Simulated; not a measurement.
Ni: checking an input

System: Ni, a measured crystal structure (space group Fm-3m); the cell holds 1 atom. Source: COD entry 9012977; the sample's temperature and pressure aren't taken into account, and it need not be the stable phase.

The calculation used DFT, r2SCAN, PAW, plane waves, scalar-relativistic in a development build ahead of 0.2.0.

```yaml
crystal:
  lattice:
    - [0.0, 1.7669, 1.7669]
    - [1.7669, 0.0, 1.7669]
    - [1.7669, 1.7669, 0.0]
  atoms:
    - { symbol: Ni, position: [0.0, 0.0, 0.0], spin: 2.0 }
magnetization:
  spin_polarized: true
hamiltonian:
  xc: r2scan
  pseudopotentials: { kind: paw }
basis:
  ecutwfc: 500
kpoints:
  mp_grid: { grid: [14, 14, 14] }
scf:
  occupations: { method: fermi_dirac, width: 0.1 }
  lower_state_search: "off"
  algorithm: density_mixing
  max_iter: 80
  mixing: { algorithm: broyden, ndim: 8, beta: 2.0 }
output:
  forces: true
  stress: true
```

r2SCAN tends to overstate moments and magnetic energies in itinerant metals. With one magnetic atom in the cell its copies can only be parallel; orders in a larger cell may lie lower. Only one magnetic start was run, with no search, so the state need not be the lowest.

Command:
```sh
dft run input.yaml --threads 2 --pin off --max-ram 5120MiB --backend cpu --events-out ev --progress --plain --runs-dir out
```

Machine: 2 threads of Arm Neoverse V2, on a shared host.

**Question.** Does the program run this input?

**Answer.** No, it refuses it: invalid value for `scf.mixing.beta`: must be finite and in (0, 1]; got 2

**Question.** What has to change?

**Answer.** The setting at fault is “Broyden, β 2.0, history 8”: with the default settings (Broyden mixing, preconditioner none) the same cell converges in 15 iterations, spin-polarised, site moments Ni1 0.83 μB, total 0.76 μB per cell, no gap on the k-mesh.
